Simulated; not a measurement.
# ZrN: the cost of one run

Program: an electronic-structure code. Level of theory: DFT PBEsol, scalar-relativistic, plane waves, PAW. These are calculated values, not measurements.

2 further runs of the same task are left out: 2 set aside as unsound or not needed.

## 1. The starting structure

Symmetry: Fm-3m, No. 225, cubic system. Conventional cell: a = 4.553 Å, b = 4.553 Å, c = 4.553 Å, α = 90.00°, β = 90.00°, γ = 90.00°. Zr (site symmetry m-3m) is surrounded by 6 N at 2.28 Å. N (site symmetry m-3m) is surrounded by 6 Zr at 2.28 Å.

As a file:

```cif
data_structure
_symmetry_space_group_name_H-M 'Fm-3m'
_symmetry_Int_Tables_number 225
_cell_length_a 4.5528
_cell_length_b 4.5528
_cell_length_c 4.5528
_cell_angle_alpha 90.000
_cell_angle_beta 90.000
_cell_angle_gamma 90.000
_cell_volume 94.37
loop_
_atom_site_label
_atom_site_type_symbol
_atom_site_symmetry_multiplicity
_atom_site_Wyckoff_symbol
_atom_site_fract_x
_atom_site_fract_y
_atom_site_fract_z
_atom_site_occupancy
Zr1 Zr 4 a 0.00000 0.00000 0.00000 1
N1 N 4 b 0.50000 0.00000 0.00000 1
```

This cell was relaxed beforehand with the same method: volume 11.80 Å³/atom, gap on the mesh none (metal).

## 2. What is varied

The energy is mapped over two homogeneous strains (x along [1 0 0], y along [0 1 0], z along [0 0 1] of the conventional cell).

First coordinate, strain +e along x and -e along y: 7 values from −11.0 %. Second coordinate, strain +e along z and -e/2 along x and y: 7 values from −4.00 %.

Nothing else is relaxed (symmetry fixes all fractional coordinates). Energies count from the relaxed crystal. Points are written as (first, second).

## 3. Grid point (−3.7 %, −4.00 %)

Contents of input.yaml:

```yaml
crystal:
  lattice:
    - [0.0, 2.405480518, 2.1853518475]
    - [2.238392158, 0.0, 2.1853518475]
    - [2.238392158, 2.405480518, 0.0]
  atoms:
    - { symbol: Zr, position: [0.0, 0.0, 0.0] }
    - { symbol: "N", position: [0.5, 0.5, 0.5] }
basis:
  ecutwfc: 520.0
kpoints:
  mp_grid: { grid: [16, 16, 16] }
hamiltonian:
  xc: pbesol
  pseudopotentials: { kind: paw, paw: { folder: soft_1 } }
scf:
  occupations: { method: gaussian, width: 0.15 }
output:
  forces: true
  stress: true
  eigenvalues: true
```

Started as:

```console
$ dft run input.yaml --threads 1 --pin off --max-ram 2048MiB --backend cpu --events-out ev --progress --plain --runs-dir out
```

**Question.** How long does this run take on 1 thread of Arm Neoverse N1, shared host, and how much memory does it need?

About 21 s, with a peak of 0.49 GiB.
